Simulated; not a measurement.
A plane-wave DFT run (scalar-relativistic PAW potentials unless the input names others): input and command.

```yaml
crystal:
  lattice:
    - [4.0618161642, 0.0, 0.0]
    - [0.0, 4.0618161642, 0.0]
    - [0.0, 0.0, 4.0618161642]
  atoms:
    - { symbol: Zr, position: [0.0, 0.0, 0.0] }
    - { symbol: Pt, position: [0.0, 0.5, 0.5] }
    - { symbol: Pt, position: [0.5, 0.0, 0.5] }
    - { symbol: Pt, position: [0.5, 0.5, 0.0] }
basis:
  ecutwfc: "400 eV"
kpoints:
  mp_grid: { grid: [10, 10, 10], shift: [0.5, 0.5, 0.5] }
hamiltonian:
  xc: r2scan
scf:
  occupations: { method: gaussian, width: 0.1 }
  lower_state_search: standard
output:
  forces: true
  eigenvalues: true
  stress: true
```

```bash
dft run input.yaml --threads 1 --pin off --max-ram 2560MiB --backend cpu --events-out ev --progress --plain --runs-dir out
```

Abridged log:
```
Warning: basis.ecutwfc = 400 eV is below the records' recommended 500 eV, and the density's cutoff is lower with it unless basis.ecutrho_ratio is high enough to keep the records' density cutoff: compare with a run at a higher cutoff
Pseudopotentials: kind: paw
Pseudopotential: Zr, paw, valence charge 12, recommended cutoff 500 eV (meta_gga)
Pseudopotential: Pt, paw, valence charge 18, recommended cutoff 500 eV (meta_gga)
Functional definition: r2SCAN
Crystal: 4 atoms, lattice volume = 67.013 Å³
Basis set: ecut = 400 eV, 1213 PW (Γ), exchange–correlation on 108×108×108 points (64 copies of the dense FFT grid, shifted against one another)
Bands: 40, of which v1, the nominal top of the filled ones, is band 33 counted from 1 (32 counted from 0)
Symmetry: 48 space group operations
Space group: Pm-3m (ITA 221), of the structure as read, at distance tolerance 4.1e-5 Å
k-points: 35 of 1000
Initial density: superposition of atomic densities (neutral atoms: chi_scale 0, normalization atom), corrected by the library's trained network
Initial wavefunctions: pseudopotential atomic-orbital guess
Functional: x = r2scan, c = r2scan; τ floored in thin density (d = 2e-4 eV/Å³)
SCF iter   1: F=-41809.325582 eV  HF=-41809.823984 eV  |F-HF|=4.98e-1  |Δ(HF+E_count)|=         —  Δρ=2.23e-2  dr2=6.33e-1  dr2_τ=6.86e-2  ethr=1.77e-3  ⟨swp⟩=5.2  Hψ=4877  notcnv=0
SCF iter   2: F=-41809.746621 eV  HF=-41809.751172 eV  |F-HF|=4.55e-3  |Δ(HF+E_count)|=   7.28e-2  Δρ=5.26e-3  dr2=2.46e-2  dr2_τ=2.02e-2  ethr=9.60e-4  ⟨swp⟩=2.0  Hψ=1995  notcnv=0  defer=73
SCF iter   3: F=-41809.756437 eV  HF=-41809.756688 eV  |F-HF|=2.52e-4  |Δ(HF+E_count)|=   5.52e-3  Δρ=2.71e-3  dr2=4.33e-3  dr2_τ=2.10e-4  ethr=3.73e-5  ⟨swp⟩=2.0  Hψ=1891  notcnv=0  defer=38
automatic band count: iteration 3 solves 39 bands in place of 40: the levels show a gap, and the empty bands left out lie too high to hold charge; the band table lists the bands solved (type scf.n_extra_bands for more)
SCF iter   4: F=-41809.757637 eV  HF=-41809.757669 eV  |F-HF|=3.22e-5  |Δ(HF+E_count)|=   9.81e-4  Δρ=5.75e-4  dr2=1.95e-4  dr2_τ=2.12e-5  ethr=6.57e-6  ⟨swp⟩=2.0  Hψ=2115  notcnv=0  defer=38
SCF iter   5: F=-41809.757680 eV  HF=-41809.757732 eV  |F-HF|=5.23e-5  |Δ(HF+E_count)|=   6.25e-5  Δρ=2.52e-4  dr2=7.64e-5  dr2_τ=6.44e-6  ethr=2.96e-7  ⟨swp⟩=2.5  Hψ=2375  notcnv=0  defer=38
SCF iter   6: F=-41809.757734 eV  HF=-41809.757734 eV  |F-HF|=4.03e-7  |Δ(HF+E_count)|=   1.67e-6  Δρ=3.69e-5  dr2=9.15e-7  dr2_τ=2.24e-7  ethr=1.16e-7  ⟨swp⟩=2.1  Hψ=1816  notcnv=0  defer=38
SCF iter   7: F=-41809.757734 eV  HF=-41809.757734 eV  |F-HF|=3.20e-8  |Δ(HF+E_count)|=   5.81e-7  Δρ=1.11e-5  dr2=1.20e-7  dr2_τ=8.47e-9  ethr=1.52e-10  ⟨swp⟩=8.4  Hψ=5727  notcnv=0
SCF iter   8: F=-41809.757734 eV  HF=-41809.757734 eV  |F-HF|=1.46e-9  |Δ(HF+E_count)|=   7.51e-8  Δρ=3.22e-6  dr2=8.83e-9  dr2_τ=9.26e-10  ethr=1.52e-10  ⟨swp⟩=4.0  Hψ=4382  notcnv=0
SCF 1 converged in 8 iterations: F = -41809.757734 eV  dr2 = 8.83e-9
SCF converged after 8 iterations
Free energy (F): -41809.757734 eV
Harris-Foulkes:  -41809.757734 eV  (|F-HF|=1.46e-9)
Internal energy: -41809.755506 eV  (E = F + TS)
E sigma→0 (E₀):  -41809.756620 eV
Entropy (-TS):   -0.002229 eV (-0.557 meV/atom)
Fermi energy:    21.274900 eV
--- Forces (eV/Å), atoms counted from 1 ---
  atom   1  Zr     0.00000000     0.00000000     0.00000000
  atom   2  Pt     0.00000000     0.00000000     0.00000000
  atom   3  Pt     0.00000000     0.00000000     0.00000000
  atom   4  Pt     0.00000000     0.00000000     0.00000000
--- Stress (GPa, compression-positive) ---
       -6.629854       0.000000       0.000000
        0.000000      -6.629854       0.000000
        0.000000       0.000000      -6.629854
  P = ⅓ Tr σ = -6.6299 GPa (-66.299 kbar)
```

Apart from outputs and empty bands, the input differs from a reference run on usual settings in basis.ecutwfc: 500 → "400 eV"; scf.lower_state_search: not typed → "standard"; kpoints.mp_grid.shift: not typed → [0.5, 0.5, 0.5]. The reference, at the same geometry (not necessarily relaxed), gave pressure -6.62 GPa, largest force 0.000 eV/Å, no gap on the mesh. This run converged in 8 SCF iterations (reference: 8) with an energy at zero smearing 5.59 meV/atom above the reference's, pressure -6.63 GPa, largest force 0.000 eV/Å, no gap on the mesh. Its cutoff is looser than usual, and the result moved.

Time: 9.8 s on 1 thread of Arm Neoverse V2 (shared host), peak memory 0.43 GiB.